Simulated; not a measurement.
Runs of the program on RbAu. It takes space group Pm-3m (No. 221, cubic). The conventional cell has a = 4.098 Å, b = 4.098 Å, c = 4.098 Å, α = 90.00°, β = 90.00°, γ = 90.00°. Around Au (site symmetry m-3m) lie 8 Rb at 3.55 Å. Around Rb (site symmetry m-3m) lie 8 Au at 3.55 Å.

```csv
task,level,potentials or basis,k mesh,cutoff (eV),basis error allowed,gap on the mesh (eV),pressure (GPa),V0 of scaled cells (Å³/atom),B0 (GPa)
single point,PBE0,all-electron PAW datasets made for the crystal,6 × 6 × 6,270,-,(a),-,-,-
band structure,LDA,"all-electron LAPW, scalar-relativistic",7 × 7 × 7,131,0.001 eV/atom,-,-2.3,-,-
equation of state,PBEsol,"all-electron LAPW, scalar-relativistic",7 × 7 × 7,-,0.001 eV/atom,-,-,(b),16
single point,PBEsol,"all-electron LAPW, scalar-relativistic",7 × 7 × 7,131,0.001 eV/atom,1.05,-0.8,-,-
equation of state,PBEsol,"all-electron LAPW, scalar-relativistic",7 × 7 × 7,-,0.0005 eV/atom,-,-,32.53,16
single point,HSE06,all-electron PAW datasets made for the crystal,6 × 6 × 6,270,-,0.31,-,-,-
```

Alike in all rows: no spin polarisation; cell as given; smearing fermi-dirac 0.05 eV.

Q: Estimate the missing entries.

A: (a) 0.86; (b) 32.52.

Caveats: spin-orbit coupling is left out, which moves the levels of the heavy elements (some runs); an odd mesh through Γ misses points on the zone boundary, where band edges often lie (some runs).

A k mesh can miss the band edges, and the runs leave out spin-orbit coupling on Au, Rb.

Not every run made on this cell is shown here.

Wall time of the runs with 2 atoms in the input: PBEsol single point, 6.2 s; LDA band structure, 17 s; PBEsol equation of state (2 runs), 49 to 59 s each; PBE0 single point, 6.3 min; HSE06 single point, 6.6 min. They ran on one thread of Arm Neoverse V2 or Intel Xeon at 2.7 GHz. The times give a sense of scale, and aren't a controlled comparison. The hosts were shared, so the times are rough. The program was a development build.
